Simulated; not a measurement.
# KIO3: the cell at several levels of theory

The task here is to estimate one member of a computed series from the others.

Code: an electronic-structure code. PAW datasets, plane waves, zero pressure. Computed at 0 K without zero-point motion; spin polarisation is off.

## The system as given

The symmetry is R3m (No. 160, trigonal); a = 6.340 Å, c = 7.924 Å in the conventional setting, 18.39 Å³ an atom. Around K lie 9 O at 3.01–3.21 Å; around I lie 3 O at 1.79 Å; around O lie 1 I at 1.79 Å.

Coordinates:

Space group R3m:H (No. 160). a = 6.340 Å, b = 6.340 Å, c = 7.924 Å, α = 90.00°, β = 90.00°, γ = 120.00°
```json
{"atom": "K", "site": "3a", "symmetry": "3m", "x": "0.3333", "y": "0.6667", "z": "0.6760"}
{"atom": "I", "site": "3a", "symmetry": "3m", "x": "0.3333", "y": "0.6667", "z": "0.1667"}
{"atom": "O", "site": "9b", "symmetry": ".m", "x": "0.4790", "y": "0.5210", "z": "0.0652"}
```

Set-up of the first run:

File input.yaml:

```yaml
crystal:
  lattice:
    - [3.1698, 1.8300848833, 2.6414]
    - [-3.1698, 1.8300848833, 2.6414]
    - [0.0, -3.6601697666, 2.6414]
  atoms:
    - { symbol: K, position: [0.0093, 0.0093, 0.0093] }
    - { symbol: I, position: [0.5, 0.5, 0.5] }
    - { symbol: O, position: [0.5442, 0.1072, 0.5442] }
    - { symbol: O, position: [0.5442, 0.5442, 0.1072] }
    - { symbol: O, position: [0.1072, 0.5442, 0.5442] }
kpoints:
  mp_grid: { grid: [6, 6, 6] }
hamiltonian:
  xc: pbe
scf:
  occupations: { method: fermi_dirac, width: 0.02 }
relax:
  f_tol: 0.005
  cell: {}
```

Command:

```
> dft run input.yaml --threads 2 --pin off --max-ram 20275MiB --backend cpu --events-out ev --progress --plain --runs-dir out
```

Among the steps run: Relaxing with PBE; Relaxing with r2SCAN; PBEsol: cell and atoms; Relaxation with LDA.

One of the session's tables, all rows but one given; the rest of the session is left out.

| level | a (Å) | c (Å) | volume (Å³/atom) |
| --- | --- | --- | --- |
| PBE | 6.298 | 8.315 | 19.043 |
| r2SCAN | ? | ? | ? |
| PBEsol | 6.168 | 7.832 | 17.203 |
| LDA | 6.044 | 7.533 | 15.888 |

Estimate the missing values for r2SCAN.

As computed: a (Å): 6.239; c (Å): 7.950; volume (Å³/atom): 17.869. In the column «a (Å)» it lies between PBEsol (6.168) and PBE (6.298).

From the start to the first minimum the volume moved by +3.6 %. The volume runs from LDA (least) to PBE (most), a spread of 19.9 %, or 6.2 % in length if all axes shared it alike.

Wall time of the runs with 5 atoms in the input: PBEsol relaxation, 28 s; LDA relaxation, 28 s; PBE relaxation, 29 s; r2SCAN relaxation, 37 s. They ran on 2 threads of AMD EPYC 7R13 (Zen 3). Each time covers all that its run computed. The hosts were shared, and the program was a development build.
